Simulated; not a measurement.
**Ti2C: opening a crack plane**

Ti2C, R-3m, a = 3.053 Å, c = 14.318 Å. The structure is a Materials Project entry; whether it is the stable form wasn't checked. The program: PBEsol, PAW, 420 eV, Γ-centred 17×17×4 mesh on 9 atoms, Gaussian smearing 0.15 eV; no spin polarisation. One cut on (001) per cell of 9 atoms is opened rigidly by x, between planes of Ti and Ti that stand 2.51 Å apart; y is the energy per area (8.071 Å², 1 eV/Å² = 16.02 J/m²).

| x (Å) | y (J/m²) |
| --- | --- |
| 0.00 | 0.000 |
| 0.25 | ? |
| 0.50 | 0.493 |
| 0.75 | 0.949 |
| 1.00 | 1.442 |
| 1.50 | 2.352 |
| 2.00 | 3.038 |
| 3.00 | 3.737 |
| 4.50 | 3.914 |
| 6.00 | 3.925 |

Q: Fit the universal binding curve y = W[1 − (1 + x/l) e^(−x/l)] to the other rows, give the peak stress, and predict the missing value.

A: Least squares gives W = 4.02 J/m² and l = 0.766 Å. The stress dy/dx peaks at x = l with W/(e l) = 19.3 GPa, for rigid faces. At x = 0.25: x/l = 0.326, y = 0.173 J/m². The run gave 0.143 J/m², so the fit is 0.030 J/m² too high, within the rms miss on the fitted rows (0.073 J/m²).

Cost: 12 runs of about 7.7 core-minutes in all, on Arm Neoverse V2 (shared hosts).

Opening the gap between the Ti planes costs 3.925 J/m² at the widest separation, and almost nothing is added beyond 4.50 Å, so the faces have essentially stopped interacting. That is far more than a van der Waals gap would cost. The empty carbon layer is probably bridged by metallic Ti–Ti bonding through overlapping d states, which fades as the faces part. Ti2C in this structure is therefore layered in its atomic arrangement but not weakly bound like graphite, and easy exfoliation is not to be expected.

The universal curve captures the overall shape, but its misses are systematic: it lies too high up to 1.00 Å, too low from 1.50 to 3.00 Å, and too high again on the plateau. The fit thus exaggerates the initial stiffness, and the last computed point is a better measure of the work of separation than the fitted W. With only one cut computed, the results don't show whether this plane is easier to cleave than one through the Ti–C bonds.
